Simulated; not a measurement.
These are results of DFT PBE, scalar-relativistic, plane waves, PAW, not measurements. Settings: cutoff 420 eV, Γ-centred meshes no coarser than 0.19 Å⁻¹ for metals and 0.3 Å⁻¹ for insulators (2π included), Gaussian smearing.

Temperature and zero-point effects are left out. Larger cells and other orderings weren't all tried, so the list isn't exhaustive. The k mesh leaves about 4 meV/atom of noise in metals. Spin–orbit coupling is left out. No run is spin-polarised.

5 distinct structures were compared, and only named types are asked about.

(1) Which is lower for ZrRe2, the hexagonal Laves (C14) or the Cu2Sb structure, and by how much?

(2) Which is lower for ZrRe2, the MoSi2 (C11b) or the Cu2Sb structure, and by how much?

(3) Which is lower for ZrRe2, the MoSi2 (C11b) or the hexagonal Laves (C14) structure, and by how much?

## Answers

(1) The hexagonal Laves (C14) structure, by 491 meV/atom. It takes 17.6 Å³/atom against 19.3.

(2) The MoSi2 (C11b) structure, by 201 meV/atom. It takes 17.0 Å³/atom against 19.3.

(3) The hexagonal Laves (C14) structure, by 291 meV/atom. It takes 17.6 Å³/atom against 17.0.

Run times: 7 of the runs behind this (PBE cell relaxation; inputs of 2 to 12 atoms) took 35 s to 7.3 min of wall time each (median 87 s), on one thread of various AMD EPYC, Arm Neoverse and Intel Xeon processors (where recorded). Some hosts were shared with other jobs. The program was a development build.
